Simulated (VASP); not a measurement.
Input of a VASP 6.6.1 run:

INCAR

```
SYSTEM = CuO
PREC = Accurate
ENCUT = 520
EDIFF = 1E-7
ISMEAR = -1
SIGMA = 0.05
LREAL = .FALSE.
LASPH = .TRUE.
NELM = 100
ALGO = Normal
ISIF = 2
LWAVE = .FALSE.
LCHARG = .FALSE.
GGA = PE
NBANDS = 44
```

File KPOINTS:

```
Automatic mesh
0
G
  9 5 5
  0 0 0
```

POSCAR

```
CuO
1.0
    2.3418500000     -1.7113000000      0.0000000000
   -1.4918200000     -1.7113000000     -5.0578700000
    2.3418500000      5.1339000000      0.0000000000
Cu O
4 4
Direct
    0.3239740000      0.9521010000      0.2873790000
    0.6627940000      0.0488940000      0.7137970000
    0.3312190000      0.5237560000      0.6808910000
    0.6743080000      0.4839230000      0.3201460000
    0.4256360000      0.7032840000      0.0073640000
    0.4345390000      0.7828720000      0.6535240000
    0.2188430000      0.3491790000      0.0765370000
    0.9438840000      0.1398660000      0.2540760000
```

Potentials or basis: VASP PAW PBE potentials, release 64 (Cu, O).

Run with:

```sh
$ cat potpaw_PBE.64/Cu/POTCAR potpaw_PBE.64/O/POTCAR > POTCAR
$ mpirun -np 1 vasp_std > vasp.out
```

Problem. What does it give for the pressure?

Solution. 58.4 GPa.

Problem. Predict the band gap on the k mesh.

Solution. None (metal or under the smearing width).

Problem. What does it give for the largest force?

Solution. 15.055 eV/Å.

Forces in eV/Å, atoms in the order of the input:
```
Cu    4.539  -0.742   3.167
Cu    4.094  -3.917 -13.948
Cu    0.665   3.864  10.909
Cu    5.124  -0.373  -2.515
O     2.093   2.318   0.805
O    -4.739  -1.541   3.436
O    -6.646  -1.527   2.748
O    -5.129   1.918  -4.601
```

Caveat: the run has no spin polarisation; semilocal functionals often make such compounds metallic where correlation or magnetic order opens a gap, which also shifts bond lengths.

Time and hardware: the PBE single point behind this (8 atoms in its input) took 4.7 min on one MPI rank of Intel Xeon Platinum 8559C (Emerald Rapids). The host was shared, so the time is rough.
